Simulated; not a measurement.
**AlGaN2: response to a stretch of c alone**

The task here is to estimate one member of a computed series from the others.

Program: an electronic-structure code. Level of theory: DFT r2SCAN, scalar-relativistic, plane waves, PAW. These are calculated values, not measurements.

2 further runs of the same task are left out: 2 set aside as unsound or not needed.

## Starting point

The structure is trigonal, space group P3m1 (No. 156). The conventional cell has a = 3.143 Å, b = 3.143 Å, c = 5.093 Å, α = 90.00°, β = 90.00°, γ = 120.00°. Al (site symmetry 3m) has 4 N at 1.89 to 1.90 Å in its first shell of neighbours. Around Ga (site symmetry 3m) lie 4 N at 1.93 to 1.96 Å. Around N (site symmetry 3m) lie 3 Al at 1.90 Å and 1 Ga at 1.96 Å. N (site symmetry 3m) has 1 Al at 1.89 Å and 3 Ga at 1.93 Å in its first shell of neighbours.

Coordinates:

```
CELL_PARAMETERS angstrom
3.14336 0.00000 0.00000
-1.57168 2.72223 0.00000
0.00000 0.00000 5.09305
ATOMIC_POSITIONS crystal
Al 0.00000 0.00000 0.99931
Ga 0.66667 0.33333 0.49730
N 0.66667 0.33333 0.11220
N 0.00000 0.00000 0.62758
```

It goes back to an entry of the Materials Project, which need not be the stable form.

This cell was relaxed beforehand with the same method: volume 10.90 Å³/atom, gap on the mesh 3.39 eV.

The unstrained cell was computed beforehand with the same settings: E(σ→0) = -5104.8411 eV for 4 atoms, gap 3.39 eV over the zone.

Set-up of the first run:

The input, input.yaml:

```yaml
crystal:
  lattice:
    - [3.14336409, 0.0, 0.0]
    - [-1.571682045, 2.7222331553, 0.0]
    - [0.0, 0.0, 4.9911891093]
  atoms:
    - { symbol: Al, position: [0.0, 0.0, 0.9993125558] }
    - { symbol: Ga, position: [0.6666666667, 0.3333333333, 0.4973012055] }
    - { symbol: "N", position: [0.6666666667, 0.3333333333, 0.1122040998] }
    - { symbol: "N", position: [0.0, 0.0, 0.6275821489] }
basis:
  ecutwfc: 500
kpoints:
  mp_grid: { grid: [12, 12, 6] }
hamiltonian:
  xc: r2scan
scf:
  occupations: { method: gaussian, width: 0.02 }
output:
  forces: true
  stress: true
  eigenvalues: true
relax:
  adjacent_minimum: "off"
  f_tol: 0.008
  max_steps: 40
```

The run is started by

```
> dft run input.yaml --threads 1 --pin off --max-ram 2560MiB --backend cpu --events-out ev --progress --plain --runs-dir out
```

Steps of the session up to this table: The cell strained by -2.0 %; Band edges over the zone at -2.0 %; At +2.0 %; Band edges over the zone at +2.0 %; The cell strained by -4.0 %; The gap over the whole zone at -4.0 %; The cell strained by +4.0 %; Band edges over the zone at +4.0 %; At -6.0 %; The gap over the whole zone at -6.0 %; The cell strained by +6.0 %; The gap over the whole zone at +6.0 %.

One of the session's tables, all rows but one given; the rest of the session is left out.

Lengths are those of the vectors of the cell that was run; stresses in GPa:

| strain (%) | ΔE (meV/atom) | c (Å) |
| --- | --- | --- |
| -6.0 | 50.4 | 4.787 |
| -4.0 | 22.4 | 4.889 |
| -2.0 | ? | ? |
| +0.0 | 0.0 | 5.093 |
| +2.0 | 5.4 | 5.195 |
| +4.0 | 21.3 | 5.297 |
| +6.0 | 46.8 | 5.399 |

**Question.** Estimate the row for strain (%) = -2.0.

Worked estimate for «ΔE (meV/atom)». A straight line through the neighbours (-4.0, 22.4) and (0.0, 0.0) gives 22.4 + (0.0 − 22.4) × (-2.0 + 4.0) / (0.0 + 4.0) = 11.2; a parabola fitted to 4 rows on both sides gives 5.6.

**Answer.** ΔE (meV/atom): 5.6; c (Å): 4.991. In «ΔE (meV/atom)» the line misses by +5.6 and the parabola by 0.0.

ΔE is over the unstrained cell. Stress in GPa, positive in compression, on the Cartesian axes of the input.

To keep in mind: Warnings in the runs' records: stress scf threshold loose.

Timing: 15 timed runs behind this (inputs of 4 atoms) took 16 s to 3.1 min of wall time each (median 38 s), on one thread of various Arm Neoverse and Intel Xeon processors. Of these: r2SCAN single point, 16 s; r2SCAN cell relaxation, 38 s; r2SCAN relaxation (6 runs), 1.8 to 3.1 min each. Each time covers all that its run computed. The hosts were shared, so the times are rough. The program was a development build.
